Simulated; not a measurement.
Take a crystal in which Rb has been replaced by Li on all its sites, with the cell rescaled by a rough guess (in some cases also distorted within its space group) and nothing relaxed:

```
CELL_PARAMETERS angstrom
0.00000 2.65528 2.65528
2.65528 0.00000 2.65528
2.65528 2.65528 0.00000
ATOMIC_POSITIONS crystal
Li 0.25000 0.25000 0.25000
Li 0.75000 0.75000 0.75000
O 0.00000 0.00000 0.00000
```

All numbers below come from DFT PBE, scalar-relativistic, plane waves, PAW.

Cutoff 420 eV; k points 8×8×8 on the computed 3-atom cell (Γ-centred); Gaussian smearing, width 0.02 eV; no spin polarisation.

Problem. Will this cell want to expand or contract, and how hard?

Solution. The pressure is -14.8 GPa (positive in compression), so the cell would contract.

Problem. Is it a metal on this mesh?

Solution. No: the gap is 2.77 eV, the least direct gap 2.77 eV.

Problem. What is its energy against the elements in their standard states?

Solution. -1.568 eV/atom at this unrelaxed geometry, with the elements in the same functional.

Time and hardware: 3 timed runs behind this took 3.3 to 39 s of wall time each, on one thread (processor not recorded). Among them: PBE single point, 3.3 s. The program was a development build.
